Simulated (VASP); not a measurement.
Set up this calculation in VASP 6.6.1, as the native input.

```yaml
Task: single point
Functional: PBE
Dispersion: D3(BJ)
Potentials_or_basis: VASP PAW PBE potentials, release 64 (Cd, H, O)
Cutoff: 520 eV
k_mesh: 9 × 9 × 6
Occupations: gaussian, width 0.05 eV
Spin: no spin polarisation
Dipole_correction: no
Further_INCAR_settings: ALGO = Fast; EDIFF = 1e-06; NBANDS = 21
```

The structure of CdH2O2 lies in POSCAR:

```
CdH2O2
1.0
    3.3836937411      0.0000000000      0.0000000000
   -1.6918468705      3.1587048479      0.0000000000
    0.0000000000      0.0000000000      4.6429792900
Cd H O
1 2 2
Direct
    0.0000000000      0.0000000000      0.0000000000
    0.6666666667      0.3333333333      0.5509607200
    0.3333333333      0.6666666667      0.4490392800
    0.6666666667      0.3333333333      0.7593720000
    0.3333333333      0.6666666667      0.2406280000
```

The cell comes from a database or a generator and needn't be the stable form of this composition.

The cell isn't the ideal one: strain -0.0375 x Voigt [1, -1, 0, 0, 0, 0], atoms carried along.

One way to write it, as run:

INCAR

```
SYSTEM = CdH2O2
PREC     = Accurate       ! precision mode
ENCUT    = 520            ! plane-wave cutoff, eV
EDIFF    = 1E-6           ! SCF threshold, eV
ISMEAR   = 0              ! smearing method
SIGMA    = 0.05           ! smearing width, eV
LREAL    = .False.        ! projectors in reciprocal space
LASPH    = .True.         ! aspherical terms in the spheres
NELM     = 100            ! most SCF steps
ALGO     = Fast           ! electronic algorithm
ISIF     = 2              ! what is computed and relaxed
LWAVE    = .False.        ! write WAVECAR
LCHARG   = .False.        ! write CHGCAR
GGA      = PE             ! functional
IVDW     = 12             ! dispersion correction
NBANDS   = 21             ! bands
```

KPOINTS

```
Automatic mesh
0
Gamma
  9 9 6
  0 0 0
```

Potentials or basis: VASP PAW PBE potentials, release 64 (Cd, H, O).

Command:

```console
$ cat potpaw_PBE.64/Cd/POTCAR potpaw_PBE.64/H/POTCAR potpaw_PBE.64/O/POTCAR > POTCAR
$ mpirun -np 1 vasp_std > vasp.out
```

It gave:

```json
{"Pressure": "2.4 GPa", "Largest force": "0.378 eV/Å", "Band gap on the k mesh": "1.64 eV, indirect (least direct gap 1.99 eV)", "Dispersion energy per atom": "-0.131 eV"}
```

Caveat: an odd mesh through Γ misses points on the zone boundary, where band edges often lie.

Wall time 81 s on 1 thread of AMD EPYC 9R45 96-Core Processor (Zen 5), on a shared host, peak memory 0.26 GiB.
